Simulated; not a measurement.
The system is TiAs.

```
As Ti
1.0
     3.68019    0.00000    0.00000
    -1.84009    3.18714    0.00000
     0.00000    0.00000    6.02367
As Ti
2 2
Direct
  0.33333 0.66667 0.25000
  0.66667 0.33333 0.75000
  0.00000 0.00000 0.00000
  0.00000 0.00000 0.50000
```

The cell is a database's computed one.

Base run:

- Program: an electronic-structure code
- Functional: r2SCAN
- Potentials or basis: all-electron LAPW, scalar-relativistic
- Cutoff: 244 eV (chosen from the basis error)
- Basis error allowed: 0.002 eV/atom
- k mesh: 8 × 8 × 5
- Occupations: fermi-dirac, width 0.05 eV
- Spin: no spin polarisation

Its results: pressure -0.2 GPa.

Task: The run is repeated on the same cell with these changes: functional from r2SCAN to LDA. What comes out?

Result: Pressure -6.7 GPa.

Wall-clock times with 4 atoms in the input: LDA band structure, 19 s; r2SCAN band structure, 23 s. They ran on 2 threads of Arm Neoverse V2. Each time covers all that its run computed. The hosts were shared, and the program was a development build.
